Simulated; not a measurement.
CH3OH in its lowest state found on the top face of a (100) slab of Ir (Fm-3m (No. 225)), 4 planes, outer planes Ir (top) and Ir (bottom); 1 a cell of 29.96 Å², its atoms last:

```yaml
crystal:
  lattice:
    - [5.47394, 0.00000, 0.00000]
    - [0.00000, 5.47394, 0.00000]
    - [0.00000, 0.00000, 26.49619]
  atoms:
    - { symbol: Ir, position: [0.25000, 0.25000, 0.30193] }
    - { symbol: Ir, position: [0.25000, 0.75000, 0.30193] }
    - { symbol: Ir, position: [0.75000, 0.25000, 0.30193] }
    - { symbol: Ir, position: [0.75000, 0.75000, 0.30193] }
    - { symbol: Ir, position: [0.50000, 0.50000, 0.37497] }
    - { symbol: Ir, position: [0.50000, 0.00000, 0.37497] }
    - { symbol: Ir, position: [0.00000, 0.50000, 0.37497] }
    - { symbol: Ir, position: [0.00000, 0.00000, 0.37497] }
    - { symbol: Ir, position: [0.75032, 0.75057, 0.44843] }
    - { symbol: Ir, position: [0.75105, 0.24870, 0.44853] }
    - { symbol: Ir, position: [0.24819, 0.75155, 0.44852] }
    - { symbol: Ir, position: [0.24770, 0.24868, 0.44851] }
    - { symbol: Ir, position: [0.00441, 0.00086, 0.52080] }
    - { symbol: Ir, position: [0.00093, 0.50002, 0.51711] }
    - { symbol: Ir, position: [0.50048, 0.00002, 0.51732] }
    - { symbol: Ir, position: [0.50124, 0.50023, 0.51805] }
    - { symbol: C, position: [0.98776, 0.18573, 0.63746] }
    - { symbol: O, position: [0.93641, 0.97494, 0.60626] }
    - { symbol: H, position: [0.89973, 0.35053, 0.62212] }
    - { symbol: H, position: [0.18608, 0.21067, 0.63685] }
    - { symbol: H, position: [0.92452, 0.14865, 0.67611] }
    - { symbol: H, position: [0.75805, 0.96003, 0.60147] }
```

The calculation used DFT PBE, scalar-relativistic, plane waves, PAW. Plane waves to 420 eV, a k mesh through Γ of 4×4×1 on the computed 22-atom cell and Gaussian smearing (0.10 eV); no spin polarisation. The cell repeats along c with a dipole correction in the vacuum.

The clean top face has a work function of 5.60 eV. Adsorption changes the slab's dipole along +c by Δp = +0.3365 e·Å a cell (+1.62 D an adsorbate).

Problem. What change of work function does the Helmholtz equation give?

Solution. A sheet of dipoles makes a step in an electron's potential energy of −e·Δp/(ε0·A), and e/ε0 = 180.95 eV·Å for Δp in e·Å: −180.95 × (0.3365)/29.96 = -2.03 eV. This is the change of φ(top) − φ(bottom). If the bottom face is unmoved, φ(top) becomes 3.57 eV.

Problem. How does that compare with the calculation?

Solution. φ(top) changes by -2.06 eV and φ(bottom) by -0.03 eV, so their difference changes by -2.03 eV. The bottom face hardly moves.

Problem. What does the sign say about the electrons?

Solution. The change of dipole points out of the surface, so the work function falls. The molecule's own dipole can set this sign. Δp also holds the adsorbate's own dipole and the moves of the surface atoms, so it isn't a charge transfer alone.

Spin-orbit coupling is left out, which matters for the bands of heavy elements. Spin polarisation was left out, and a magnetic state may lie lower.

Wall times, where recorded: PBE cell relaxation, 2.8 s on 4 threads of Arm Neoverse V1; PBE single point (3 runs, 6 to 22 atoms), 2.3 to 21 s each on 4 threads of Intel Xeon 6975P-C (Granite Rapids); PBE relaxation (4 runs, 6 to 22 atoms), 13 s to 16 min each on 4 threads of Intel Xeon 6975P-C (Granite Rapids). Launch command of the longest: `dft run input.yaml --threads 4 --pin off --max-ram 10240MiB --backend cpu --events-out ev --progress --plain --runs-dir out`. This isn't a like-for-like benchmark. The hosts were shared with other jobs. The program was a development build.
